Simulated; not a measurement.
Density of states of PbBrF (P4/nmm, a = 4.188 Å, b = 4.188 Å, c = 7.619 Å, α = 90.00°, β = 90.00°, γ = 90.00°), in states per eV and primitive cell, averaged over bins of 0.4 eV. Computed with DFT PBE+D3(BJ), scalar-relativistic, plane waves, PAW.

Plane waves to 420 eV, a k mesh through Γ of 6×6×4 on the computed 6-atom cell and Gaussian smearing (0.02 eV); no spin polarisation.

The cell is relaxed at this level. The states (both spins) are summed by tetrahedra on a 9×9×6 mesh at the self-consistent density. Energies are bin centres; the table starts no lower than −8 eV and ends at 6 eV, or lower where the solved bands end.

The gap is 2.63 eV at this level, with the zero inside it.

```tsv
E − E_F (eV)	total	Br 4p	F 2p	Pb 6p	Pb 6s
-7.85	1.28	0.10	0.13	0.01	0.97
-7.45	0.57	0.03	0.03	0.00	0.46
-7.05	0.02	0.00	0.00	0.00	0.02
-6.65	0.00	0.00	0.00	0.00	0.00
-6.25	0.00	0.00	0.00	0.00	0.00
-5.85	0.19	0.02	0.13	0.03	0.00
-5.45	7.20	0.62	5.37	1.07	0.01
-5.05	3.82	0.32	2.99	0.44	0.01
-4.65	7.27	0.87	5.30	0.77	0.22
-4.25	9.14	1.12	6.94	0.69	0.29
-3.85	2.95	0.53	2.11	0.15	0.12
-3.45	2.14	1.41	0.48	0.16	0.07
-3.05	4.20	3.05	0.63	0.30	0.15
-2.65	6.31	4.56	0.96	0.35	0.37
-2.25	8.09	6.57	0.69	0.33	0.42
-1.85	6.58	5.34	0.45	0.16	0.57
-1.45	2.13	1.77	0.08	0.04	0.22
-1.05	0.00	0.00	0.00	0.00	0.00
-0.65	0.00	0.00	0.00	0.00	0.00
-0.25	0.00	0.00	0.00	0.00	0.00
0.15	0.00	0.00	0.00	0.00	0.00
0.55	0.00	0.00	0.00	0.00	0.00
0.95	0.00	0.00	0.00	0.00	0.00
1.35	0.02	0.00	0.00	0.02	0.00
1.75	0.22	0.01	0.00	0.18	0.00
2.15	1.55	0.09	0.06	1.21	0.01
2.55	3.24	0.26	0.15	2.40	0.03
2.95	3.33	0.32	0.16	2.44	0.04
3.35	3.38	0.31	0.18	2.58	0.02
3.75	5.47	0.39	0.34	4.33	0.03
4.15	5.13	0.50	0.29	4.02	0.02
4.55	7.13	0.87	0.44	5.37	0.01
4.95	0.51	0.04	0.04	0.40	0.00
5.35	0.03	0.00	0.00	0.00	0.00
5.75	0.24	0.00	0.00	0.01	0.00
```

The columns after the total are the main Löwdin projections on the occupied valence shells of the potentials; 3 others are left out. The rest of the total lies in those, in shells that are empty in the free atom, which aren't projected, and between the atoms.

Spin-orbit coupling is left out, which matters for the bands of heavy elements.

Cost: 1 run of about 1.1 core-minutes, on Arm Neoverse V2 (shared hosts).